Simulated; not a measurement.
**Cu3Pt under changes of volume**

One of the cells (12.766 Å³/atom); the others are scaled copies at fixed shape and fractional positions:

```
CELL_PARAMETERS angstrom
3.71000 0.00000 0.00000
0.00000 3.71000 0.00000
0.00000 0.00000 3.71000
ATOMIC_POSITIONS crystal
Pt 0.00000 0.00000 0.00000
Cu 0.50000 0.50000 0.00000
Cu 0.50000 0.00000 0.50000
Cu 0.00000 0.50000 0.50000
```

| Quantity | Value |
| --- | --- |
| Program | unnamed code |
| Functional | r2SCAN |
| Potentials or basis | built-in PAW |
| Cutoff | 500 eV (not typed: the program's choice for these potentials) |
| k mesh | 7 × 7 × 7 |
| Occupations | fermi-dirac, width 0.05 eV |
| Spin | no spin polarisation |

```csv
volume (Å³/atom),energy over the lowest point (meV/atom),pressure (GPa)
12.000,13.87,8.9
12.256,3.43,4.3
12.511,0.00,0.1
12.766,2.76,-3.5
13.022,10.97,-6.7
13.277,?,?
13.532,41.22,-12.0
```

Question: What does the run at 13.277 Å³/atom give?

Answer: Energy over the lowest point 23.98 meV/atom; pressure -9.6 GPa.

Worked out: A Birch-Murnaghan fit of order 3 (a polynomial in V^(-2/3)) to the other rows has its minimum at 12.52 Å³/atom with B0 = V·E''(V) = 189 GPa and B' = 5.1. It gives 23.98 meV/atom at 13.277 Å³/atom, against the run's 23.98, and -dE/dV = -9.6 GPa, against -9.6.

Energies are extrapolated to zero smearing.

Caveats: the PAW data sets come from PBE, with cores solved anew for the run's functional, which leaves a small shift of forces and pressure.

Run times: 7 timed runs behind this (r2SCAN single point; inputs of 4 atoms) took 5 to 7.7 s of wall time each (median 5.5 s), on one thread of Intel Xeon at 2.3 GHz. Launch command: `dft run input.yaml --threads 1 --pin off --max-ram 3584MiB --backend cpu --events-out ev --progress --plain --runs-dir out`. The hosts were shared with other jobs. The program was a development build.
